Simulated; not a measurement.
Al2O3:

```
CELL_PARAMETERS angstrom
4.83556 -2.75217 0.00000
4.83556 2.75217 0.00000
0.00000 0.00000 4.92453
ATOMIC_POSITIONS crystal
Al 0.00767 0.32864 0.93177
Al 0.67136 0.99233 0.93177
Al 0.32864 0.00767 0.43177
Al 0.99233 0.67136 0.43177
O 0.21910 0.78090 0.48915
O 0.10106 0.34116 0.58752
O 0.65884 0.89894 0.58752
O 0.34116 0.10106 0.08752
O 0.89894 0.65884 0.08752
O 0.78090 0.21910 0.98915
```

Measurements of this composition are mostly on another form, of space group No. 167.

Base run:

```yaml
Program: an electronic-structure code
Functional: PBE
Potentials_or_basis: built-in PAW
Cutoff: 300 eV
Density_cutoff: 1200 eV
k_mesh: 6 × 6 × 6
Occupations: fermi-dirac, width 0.05 eV
Spin: no spin polarisation
```

Its results: band gap on the k mesh 4.31 eV, direct; pressure 5.2 GPa; largest force 0.228 eV/Å.

Question: The run is repeated on the same cell with these changes: functional from PBE to RPBE; cutoff from 300 eV to 420 eV (not typed: the program's choice for these potentials). What comes out?

Answer: Band gap on the k mesh 4.53 eV, direct; pressure 7.9 GPa; largest force 0.290 eV/Å.

RPBE binds less tightly than PBE, so the same cell stands under more pressure.

Caveats: the pressure holds a Pulay correction of +20.8 GPa for the finite cutoff (some runs); the cutoff lies under the one recommended for these potentials (some runs); the PAW data sets come from PBE, with cores solved anew for the run's functional, which leaves a small shift of forces and pressure (some runs).

Wall time of the runs with 10 atoms in the input: PBE single point, 3.2 s; RPBE band structure, 22 s. They ran on 4 threads of Arm Neoverse V1. Launch command: `dft run input.yaml --threads 4 --pin off --max-ram 11264MiB --backend cpu --events-out ev --progress --plain --runs-dir out`. The times give a sense of scale, and aren't a controlled comparison. The hosts were shared, and the program was a development build.
